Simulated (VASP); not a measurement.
HgPd (Potarite):

```xyz
2
Lattice="3.0260 0.0000 0.0000 0.0000 3.0260 0.0000 0.0000 0.0000 3.7020" Properties=species:S:1:pos:R:3 pbc="T T T"
Hg    0.0000    0.0000    0.0000
Pd    1.5130    1.5130    1.8510
```

* Program: VASP 6.6.1
* Task: single point
* Functional: PBE
* Potentials or basis: VASP PAW PBE potentials, release 64 (Hg, Pd)
* Cutoff: 520 eV
* k mesh: 9 × 9 × 7
* Occupations: fermi-dirac, width 0.05 eV
* Spin: no spin polarisation

On this cell: pressure 9.3 GPa; largest force under 0.003 eV/Å; band gap on the k mesh none (metal or under the smearing width).

The same run follows on a disturbed copy (atoms moved at random, drawn with an rms of 0.05 Å):

```
Hg Pd
1.0
     3.02600    0.00000    0.00000
     0.00000    3.02600    0.00000
     0.00000    0.00000    3.70200
Hg Pd
1 1
Direct
  0.00940 0.99761 0.00729
  0.51049 0.50795 0.49088
```

What changes?

The energy (extrapolated to zero smearing) moves by +8.7 meV/atom; pressure 9.6 GPa; largest force 0.520 eV/Å; band gap on the k mesh none (metal or under the smearing width).

Forces in eV/Å, atoms in the order of the input:
```
Hg   0.016  0.150 -0.498
Pd  -0.016 -0.150  0.498
```

Stress tensor (GPa, compression positive):
```
 9.32  0.01 -0.03
 0.01  9.27 -0.25
-0.03 -0.25 10.29
```

Time and hardware: of two timed runs behind this (PBE single point; inputs of 2 atoms), the shorter took 11 s of wall time and the longer 53 s, on one MPI rank of AMD EPYC 9R45 (Zen 5). Launch command: `mpirun -np 1 vasp_std > vasp.out`. The hosts were shared, so the times are rough.
